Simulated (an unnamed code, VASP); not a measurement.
**Cross-check of Si24NO47 (N_O) between VASP and the unnamed code**

Aim: how closely do two programs agree when they are given the same cell, functional and k mesh? The cell is taken from a series of runs on this material, whose earlier steps may have relaxed, scaled, displaced or heated it; both programs get it as it stands.

Program: the unnamed code. Level of theory: plane waves, with VASP 6.6.1 beside it; HSE06. Results are calculated unless marked as measured.

### 1. Set-up

The cell holds 72 atoms: 24 Si, 47 O and 1 N. Its edges and angles: a = 9.842 Å, b = 9.842 Å, c = 10.833 Å, α = 90.0°, β = 90.0°, γ = 120.0°. It derives from SiO2 (SiO2 (P3_121)). Nearest the centre at fractional (0.293, 0.428, 0.559): N72 at 0.13 Å, Si4 at 1.65 Å, Si12 at 1.67 Å, O33 at 2.63 Å, O25 at 2.65 Å, O46 at 2.66 Å, O45 at 2.68 Å, O32 at 2.70 Å.

As a file:

```xyz
72
Lattice="9.8422 0.0000 0.0000 -4.9211 8.5236 0.0000 0.0000 0.0000 10.8331" Properties=species:S:1:pos:R:3 pbc="T T T"
Si    1.3015    2.2658   10.8306
Si   -1.1497    2.0080    3.6052
Si   -2.6128    8.5210    1.7895
Si    1.3396    2.2396    5.3996
Si    8.6785    2.0088    9.0326
Si   -2.6148    8.5205    7.2272
Si   -1.1704    6.5130   10.8203
Si    6.2182    6.2708    3.6047
Si   -0.1535    4.2667    1.8005
Si   -1.1755    6.5245    5.4186
Si    6.2198    6.2496    9.0197
Si   -0.1953    4.2951    7.2422
Si    6.2204    2.2424    0.0077
Si    3.8072    1.9612    3.5934
Si    2.3113    8.5136    1.8173
Si    6.2415    2.2466    5.4047
Si    3.7617    1.9980    9.0286
Si    2.3184    8.5210    7.2224
Si    3.7601    6.5061    0.0046
Si    1.2939    6.2577    3.6279
Si    4.7737    4.2512    1.8077
Si    3.7613    6.5101    5.4161
Si    1.2960    6.2750    9.0359
Si    4.7734    4.2455    7.2098
O     0.3137    1.7796    4.2413
O     0.7828    3.6456    0.6432
O    -1.0898    3.1270    2.4465
O     1.3765    1.1503    1.1616
O     3.2873    0.5948    2.9232
O     2.8168    2.4022    4.7818
O     0.2966    1.7724    9.6687
O    -1.1249    3.1501    7.8941
O     1.3711    1.1372    6.5809
O     3.2406    0.6173    8.3866
O     2.7563    2.5042   10.1841
O    -2.1677    6.0332    4.2460
O    -1.7125    7.8909    0.6119
O    -3.5565    7.3986    2.4532
O    -1.0928    5.4016    1.1528
O     0.7757    4.8891    2.9600
O     0.2862    6.7531    4.7869
O    -2.1659    6.0004    9.6595
O    -1.6844    7.9088    6.0606
O    -3.5506    7.3806    7.8716
O    -1.1592    5.4118    6.5910
O     0.7563    4.8966    8.3989
O     0.2870    6.7747   10.1895
O     5.2734    1.7347    4.2191
O     5.7079    3.6243    0.6529
O     3.8462    3.1117    2.4634
O     6.2895    1.1187    1.1622
O     8.1719    0.6272    2.9657
O     7.7052    2.5041    4.7821
O     5.2146    1.7557    9.6767
O     5.6956    3.6187    6.0438
O     3.8348    3.1120    7.8632
O     6.3042    1.1306    6.5664
O     8.1728    0.6294    8.3754
O     7.6782    2.4789   10.2059
O     2.7553    6.0211    4.2569
O     3.2472    7.8824    0.6630
O     1.3725    7.3864    2.4757
O     3.8301    5.3791    1.1555
O     5.7077    4.8898    2.9565
O     5.2140    6.7577    4.7684
O     2.7469    6.0202    9.6802
O     3.2508    7.8888    6.0698
O     1.3775    7.3900    7.8752
O     3.8366    5.3849    6.5688
O     5.7077    4.8714    8.3653
O     5.2125    6.7382   10.1827
N     0.8371    3.7523    5.9988
```

### 2. The unnamed code: single point, HSE06

The unnamed code runs on its PAW soft_1 files.

With cell and atoms fixed, the geometry can't cause a difference; cores, projectors, grids and the points listed under the comparison can.

File input.yaml:

```yaml
crystal:
  checkpoint: "../q0_M1.hrelax.run"
  host: checkpoint
basis:
  ecutwfc: 420
  xc_grid: 2
hamiltonian:
  xc: hse06
  pseudopotentials: { kind: paw, paw: { folder: soft_1 } }
kpoints:
  mp_grid: { grid: [1, 1, 1] }
magnetization:
  spin_polarized: true
  initial_magnetization: 1
  spin_locking: { lock_magnetization: hard }
scf:
  occupations: { method: fixed }
  max_iter: 60
output:
  forces: true
  charged_corrections:
    epsilon: [2.49, 2.49, 2.52]
    static_epsilon: [4.64, 4.64, 4.86]
    defect_position: [0.293394, 0.427912, 0.558959]
  eigenvalues: true
  eigenstates: { localisation: true }
  populations: true
  efg: {}
  write_density: true
  write_potential: true
  volumetric_format: npy
checkpoint:
  read: "../q0_M1.hrelax.run"
  write: "../q0_M1.hyb.run"
  compress: false
  write_wavefunctions: false
  write_every: 100000
```

The run is started by

```console
dft run input.yaml --threads 8 --pin off --max-ram 18841MiB --backend cpu --events-out ev --progress --plain --runs-dir out
```

Numbers of over 12 decimals in the logs are rounded to 6 here.

Output:

```text
Warning: checkpoint.read: spin seed differs: saved <digest>, current <digest>; the loaded state replaces the seed-built initial guess (but the starting_ns of a DFT+U solve that opens without the state's occupation matrices), so the run may converge into the producing seed's basin, or, where the symmetry group that follows from this deck's starting moments and starting_ns does not hold the saved magnetisation, lose th [...]
crystal.checkpoint: the structure is that of <dir>, a `relax` run, at its step 5: its result, under hse06 at a charge of 0 e; 72 atoms read, 0 with a starting moment; crystal.structure_sha256 for this input is
exact exchange: scf.exx.singularity resolves to wigner_seitz, which cuts the screened interaction at the faces of the exchange supercell's Wigner-Seitz cell, so that each pair interacts once, at the shortest of its separations (the periodic images that this leaves out come, for a point-like exchange hole, to about 0.009 eV on a filled level). The cut falls within the interaction's reach, and what an exchange supercel [...]
Engine: dft, aarch64-unknown-linux-gnu
Pseudopotentials: kind: paw
Pseudopotential: Si, paw, valence charge 4, recommended cutoff 420 eV (normal), soft_1/Si.paw
Pseudopotential: O, paw, valence charge 6, recommended cutoff 420 eV (normal), soft_1/O.paw
Pseudopotential: N, paw, valence charge 5, recommended cutoff 420 eV (normal), soft_1/N.paw
Functional definition: HSE06
  parameter a = 0.25
  parameter omega = 0.11/bohr
  exchange = pbe_x - a*pbe_x_sr(omega) + a*exact_x_sr(omega)
  correlation = pbe_c
davidson cushion auto → on  (no smearing: the cushion is to keep the highest requested band from converging to the state above it; pin scf.eigensolver.cushion to override)
Crystal: 72 atoms, lattice volume = 908.797 Å³
Basis set: ecut = 420 eV, 17845 PW (Γ), exchange–correlation on 144×144×150 points (8 copies of the dense FFT grid, shifted against one another)
Bands: 264, of which v1, the nominal top of the filled ones, is band 192 counted from 1 (191 counted from 0)
Symmetry: 1 space group operations
Space group: P1 (ITA 1), of the structure as read, at distance tolerance 9.7e-5 Å
Magnetic group: BNS 1.1 (UNI 1), of the structure as read, at distance tolerance 9.7e-5 Å
k-points: 1
Non-local potential: Si, projectors of the file, l = 0: 2, l = 1: 2, l = 2: 1
Non-local potential: O, projectors of the file, l = 0: 2, l = 1: 2, l = 2: 1
Non-local potential: N, projectors of the file, l = 0: 2, l = 1: 2, l = 2: 1
PAW form: soft (Blöchl's): semilocal exchange-correlation on the pseudo side does not see the compensation charge
PAW frozen core: Si, regenerated for the run's functional, and the local potential with it (the file was generated under x = pbe(κ = 0.804, μ = 0.219515), c = pbe(β = 0.066725))
PAW frozen core: O, regenerated for the run's functional, and the local potential with it (the file was generated under x = pbe(κ = 0.804, μ = 0.219515), c = pbe(β = 0.066725))
PAW frozen core: N, regenerated for the run's functional, and the local potential with it (the file was generated under x = pbe(κ = 0.804, μ = 0.219515), c = pbe(β = 0.066725))
PAW one-centre angular grid: Si, 110 points (default); XC on 64 Gauss nodes
PAW one-centre angular grid: O, 110 points (default); XC on 96 Gauss nodes
PAW one-centre angular grid: N, 110 points (default); XC on 64 Gauss nodes
[...]
electrostatic potential = -619.156608 V   contact ρ = 2153.323987 e/Å³   contact ρ_s (e/Å³): all electrons -0.001657, valence -0.001665
  atom  68  O  V_zz =    +9.355274   η = 0.2002   by run symmetry: allowed
            electrostatic potential = -619.183764 V   contact ρ = 2153.309347 e/Å³   contact ρ_s (e/Å³): all electrons -0.000066, valence -0.000040
  atom  69  O  V_zz =    +9.359562   η = 0.2001   by run symmetry: allowed
            electrostatic potential = -619.159425 V   contact ρ = 2153.322092 e/Å³   contact ρ_s (e/Å³): all electrons -0.001311, valence -0.001453
  atom  70  O  V_zz =    +9.335900   η = 0.2057   by run symmetry: allowed
            electrostatic potential = -619.185836 V   contact ρ = 2153.331903 e/Å³   contact ρ_s (e/Å³): all electrons +0.005362, valence +0.007053
  atom  71  O  V_zz =    +9.393986   η = 0.1965   by run symmetry: allowed
            electrostatic potential = -619.171723 V   contact ρ = 2153.315494 e/Å³   contact ρ_s (e/Å³): all electrons +0.000232, valence +0.000273
  atom  72  O  V_zz =    +9.459208   η = 0.1927   by run symmetry: allowed
            electrostatic potential = -619.155408 V   contact ρ = 2153.295445 e/Å³   contact ρ_s (e/Å³): all electrons -0.000091, valence -0.000090
--- Band table (eV) ---
  k-point 0 ↑: bands = [... 188 lower, 1.0619, 1.0942, 1.1904, 1.7110, 8.9853, 10.9870, 11.0080, 11.3450, ... 68 higher]
  k-point 0 ↓: bands = [... 188 lower, 1.0770, 1.0996, 2.1431, 5.2695, 8.9970, 11.0073, 11.0214, 11.3516, ... 68 higher]
--- Löwdin populations: 72 sites ---
  site symbol       q [e]    m [muB]
     0     Si      2.2024    -0.0000
     1     Si      2.2037    -0.0016
     2     Si      2.2028    -0.0000
     3      O      6.7802     0.0293
     4      O      6.7879     0.0000
     5      O      6.7877    -0.0002
     6      O      6.7880     0.0001
     7      O      6.7875     0.0002
     8      O      6.7876     0.0048
     9     Si      2.2866    -0.0054
    10     Si      2.2031    -0.0001
    11     Si      2.2034    -0.0003
    12      O      6.7881     0.0000
    13      N      5.6508     0.9203
    14      O      6.7861     0.0017
    15      O      6.7849     0.0089
    16      O      6.7878     0.0001
    17      O      6.7880     0.0000
    18     Si      2.2026    -0.0001
    19     Si      2.2029    -0.0000
    20     Si      2.2022    -0.0000
    21      O      6.7884    -0.0001
    22      O      6.7884     0.0001
    23      O      6.7878     0.0001
[...]
64     Si      2.2033    -0.0004
    65     Si      2.2025    -0.0002
    66      O      6.7877    -0.0000
    67      O      6.7882     0.0000
    68      O      6.7876    -0.0001
    69      O      6.7878     0.0009
    70      O      6.7876     0.0000
    71      O      6.7881    -0.0000
  spilling = 0.013867 (of n_electrons = 383.000000)
```

It took 79 s on 8 threads of Arm Neoverse V2, shared host; peak memory 2.6 GiB.

### 3. VASP: single point, HSE06

The same cell, functional and mesh now go to VASP, with its own data sets.

Lines of VASP's logs that name or quote its potential files are left out.

The run reads the wave functions of an earlier VASP run, which isn't shown here.

File INCAR:

```
SYSTEM = Si24NO47
PREC = Accurate
ENCUT = 520
EDIFF = 1E-06
NELM = 100
ISMEAR = 0
SIGMA = 0.01
LREAL = Auto
ALGO = Normal
LHFCALC = .TRUE.
AEXX = 0.25
GGA = PE
HFSCREEN = 0.208
LASPH = .TRUE.
NBANDS = 241
ISPIN = 2
MAGMOM = 0 -0 0 -0 0 -0 -0 -0 -0 -0 0 -0 -0 0 0 -0 -0 -0 -0 0 0 -0 0 0 0.03 0 -0 0 0 0 0 0 0.01 0 0 -0 0 0 0 0 -0 -0 0 0 0.02 0.02 0 0 0 0 0 0 0 0 0 0 0 -0 0 -0 -0 -0 0 0 0 -0 0 -0 0 0 -0 0.54
PRECFOCK = Fast
LORBIT = 11
LWAVE = .FALSE.
LCHARG = .FALSE.
ISIF = 2
NUPDOWN = 1
```

File POSCAR:

```
Si24NO47
1.0
    9.8422041343      0.0000000000      0.0000000000
   -4.9211020672      8.5235988096      0.0000000000
    0.0000000000      0.0000000000     10.8330695259
Si O N
24 47 1
Direct
    0.2651479123      0.2658259350      0.9997697130
    0.0009796020      0.2355801509      0.3327992415
    0.2343777043      0.9996947049      0.1651922177
    0.2674888671      0.2627575978      0.4984344054
    0.9996034310      0.2356795029      0.8337944771
    0.2341454705      0.9996326710      0.6671413812
    0.2631343147      0.7641104295      0.9988248854
    0.9996402407      0.7356952004      0.3327515486
    0.2346943906      0.5005754964      0.1662057396
    0.2632964873      0.7654614515      0.5001891029
    0.9985608304      0.7332127987      0.8326100945
    0.2321098480      0.5039062014      0.6685252515
    0.7635515155      0.2630827550      0.0007133593
    0.5018748324      0.2300953083      0.3317037791
    0.7342478079      0.9988254031      0.1677534580
    0.7659437844      0.2635711511      0.4989086313
    0.4993999191      0.2344047679      0.8334291647
    0.7354087350      0.9997004040      0.6666964739
    0.7636883263      0.7633015566      0.0004277056
    0.4985484927      0.7341610054      0.3348938781
    0.7344075334      0.4987623137      0.1668655727
    0.7640506303      0.7637735426      0.4999634607
    0.4997748928      0.7361858146      0.8341018476
    0.7340440242      0.4980929617      0.6655387287
    0.1362731416      0.2087905712      0.3915129448
    0.2933898370      0.4277069276      0.0593718773
    0.0726998950      0.3668635085      0.2258337530
    0.2073268972      0.1349490706      0.1072277686
    0.3688868970      0.0697779968      0.2698448799
    0.4271137521      0.2818293655      0.4414103768
    0.1341046343      0.2079380983      0.8925138872
    0.0704941733      0.3695714694      0.7287071569
    0.2060155405      0.1334203107      0.6074810381
    0.3654654712      0.0724256569      0.7741656236
    0.4269458813      0.2938001017      0.9400917200
    0.1336700674      0.7078224955      0.3919478866
    0.2888878839      0.9257655000      0.0564847160
    0.0726503703      0.8680148289      0.2264536528
    0.2058327672      0.6337268495      0.1064183183
    0.3656087077      0.5735921819      0.2732367532
    0.4252218101      0.7922881458      0.4418755875
    0.1319296714      0.7039747135      0.8916653094
    0.2927980413      0.9278693040      0.5594528051
    0.0721923179      0.8658970267      0.7266249177
    0.1996826113      0.6349200644      0.6084191009
    0.3640844584      0.5744770151      0.7752991680
    0.4265687488      0.7948171322      0.9405883201
    0.6375533014      0.2035153168      0.3894643510
    0.7925413999      0.4252041470      0.0602652318
    0.5733158736      0.3650650936      0.2273975614
    0.7046607623      0.1312499626      0.1072858704
    0.8670806764      0.0735782063      0.2737615457
    0.9297708749      0.2937872972      0.4414383756
    0.6328053093      0.2059776735      0.8932566349
    0.7909684254      0.4245555316      0.5579068674
    0.5721772821      0.3651081306      0.7258523970
    0.7068484432      0.1326463161      0.6061444707
    0.8673063765      0.0738401045      0.7731333705
    0.9255365521      0.2908229194      0.9421059052
    0.6331455899      0.7064007048      0.3929583769
    0.7923173081      0.9247793494      0.0612043184
    0.5727445082      0.8665805152      0.2285304691
    0.7046876888      0.6310805339      0.1066687276
    0.8667586749      0.5736783025      0.2729156305
    0.9261711622      0.7928182688      0.4401746990
    0.6322386049      0.7062940064      0.8935829659
    0.7930603981      0.9255270952      0.5603008827
    0.5734636371      0.8670103766      0.7269622186
    0.7056992400      0.6317691038      0.6063652123
    0.8656808522      0.5715218749      0.7721994906
    0.9248748339      0.7905385744      0.9399652508
    0.3051643929      0.4402203978      0.5537473650
```

File KPOINTS:

```
Automatic mesh
0
Gamma
1 1 1
0 0 0
```

The projector-augmented-wave data sets are Si, O and N (PBE family, release 64).

The run is started by

```console
export OMP_NUM_THREADS=3
mpirun -np 1 vasp_gam
```

Output:

```text
[banner, memory and clock lines left out]
running    1 mpi-ranks, on    1 nodes
[...]
Offloading initialized ...    1 GPUs detected
[...]
LDA part: xc-table for (Slater+PW92), standard interpolation
 found WAVECAR, reading the header
 POSCAR, INCAR and KPOINTS ok, starting setup
[...]
reading WAVECAR
 the WAVECAR file was read successfully
 initial charge from wavefunction
 entering main loop
       N       E                     dE             d eps       ncg     rms          rms(c)
DAV:   1    -0.697649583687E+03   -0.69765E+03   -0.11443E+01  1080   0.871E+00    0.159E+01
DAV:   2    -0.697747195589E+03   -0.97612E-01   -0.46910E-01  1128   0.147E+00    0.115E+01
DAV:   3    -0.697711398237E+03    0.35797E-01   -0.46912E-02  1144   0.462E-01    0.694E+00
DAV:   4    -0.697703471436E+03    0.79268E-02   -0.13369E-02  1144   0.225E-01    0.396E+00
[...]
DAV:   9    -0.697699807253E+03    0.19796E-04   -0.19606E-05  1168   0.133E-02    0.234E-01
DAV:  10    -0.697699802892E+03    0.43607E-05   -0.75845E-06  1152   0.930E-03    0.133E-01
DAV:  11    -0.697699802556E+03    0.33627E-06   -0.30454E-06   808   0.634E-03
   1 F= -.69769980E+03 E0= -.69769980E+03  d E =-.354508E-25  mag=     1.0000
```

OUTCAR, selected parts (step 3):

```text
  Total        5.9884055      6.2625677      6.7258718     -0.9428255      0.4055365     -0.3277851
  in kB       10.5573491     11.0406874     11.8574765     -1.6621683      0.7149467     -0.5778736
  external PRESSURE =      11.1518377 kB  Pullay stress =       0.0000000 kB

 POSITION                                       TOTAL-FORCE (eV/Angst)
 -----------------------------------------------------------------------------------
      1.30148      2.26579     10.83057         0.008137      0.016231      0.002163
     -1.14967      2.00799      3.60524         0.010102     -0.010276      0.000197
     -2.61281      8.52100      1.78954        -0.021185     -0.002123      0.003346
      1.33962      2.23964      5.39957         0.014055      0.026675      0.012247
      8.67850      2.00884      9.03255         0.012161     -0.017485     -0.003325
     -2.61479      8.52047      7.22719        -0.015841      0.002822      0.000062
[...]
-3.55655      7.39861      2.45319         0.024772      0.001122      0.010729
     -1.09279      5.40163      1.15284         0.021492      0.006532     -0.019177
      0.77569      4.88907      2.95999        -0.017837      0.020871     -0.017897
      0.28619      6.75315      4.78687        -0.009232     -0.024734     -0.011341
     -2.16585      6.00040      9.65947        -0.011495      0.018854      0.008130
     -1.68436      7.90879      6.06059        -0.019721     -0.016839      0.017041
     -3.55064      7.38056      7.87158         0.027910     -0.002864      0.015090
[...]
-----------------------------------------------------------------------------------
    total drift:                               -0.012347     -0.004909     -0.007591

  FREE ENERGIE OF THE ION-ELECTRON SYSTEM (eV)
  ---------------------------------------------------
  free  energy   TOTEN  =      -697.6998025559 eV

  energy  without entropy=     -697.6998025559  energy(sigma->0) =     -697.69980256

 magnetization (x)
# of ion       s       p       d       tot
------------------------------------------
    1        0.000  -0.000   0.000   0.000
    2       -0.000  -0.000   0.000  -0.000
    3        0.000  -0.000   0.000   0.000
    4       -0.004  -0.006   0.000  -0.010
    5        0.000   0.000   0.000   0.000
    6       -0.000  -0.000   0.000  -0.000
    7       -0.000  -0.000   0.000  -0.000
    8        0.000  -0.000   0.000  -0.000
    9       -0.000  -0.000   0.000  -0.000
   10       -0.000  -0.000   0.000  -0.000
   11        0.000   0.000   0.000   0.000
   12       -0.004  -0.006   0.000  -0.010
   13        0.000  -0.000   0.000  -0.000
[...]
--------------------------------------------------
tot          0.014   0.634   0.000   0.648

[... 3 further parts left out ...]
[key lines of the parts left out:]
E-fermi :   0.7946
```

The run ends at a pressure of 1.12 GPa, with forces up to 0.034 eV/Å.

### 4. Differences

Known differences besides the potentials themselves: exact exchange at q = 0 is treated differently, which shows on coarse meshes; VASP keeps PBE cores, the unnamed code makes them for the functional; fixed occupations in the unnamed code, narrow Gaussian smearing in VASP; the cutoff is 420 eV in the unnamed code and 520 eV in VASP (PREC = Accurate, projectors in real space); VASP takes a coarser grid for exact exchange (PRECFOCK = Fast); site moments are counted in spheres of each program's own size. Total energies have different zeros and are not compared.

The two programs side by side:

| quantity | unnamed code | VASP | difference |
| --- | --- | --- | --- |
| total moment, fixed by the input (μB) | 1.00 | 1.00 | 0.00 |
| moment on N72 (μB) | 0.54 | 0.58 | -0.04 |

The largest component of a force difference here is 49 meV/Å.

### 5. Results

```yaml
r_m_s_force_difference_single_point_hse06: 15 meV/Å
```

The r.m.s. force difference is 15 meV/Å (single point, HSE06), beyond the 12 meV/Å picked in this series as the mark of a large difference. What causes the difference of the single point, HSE06 pair stays open here. How closely two codes agree says nothing of how well the functional describes the real material.

[Lines on the potential files, build, host, timing and source positions are cut from VASP's logs without a mark.]

[Logs are printed without paths, hosts, clocks, repeated set-up lines and the standing remarks that a program may print on its own settings, such as how far it seeks lower states.]

[Hosts, paths, dates, database ids (printed as entryN), source tags and the programs' standing remarks are cut or masked in the printed files.]

[VASP runs that did not converge can be left out without a line of their own.]
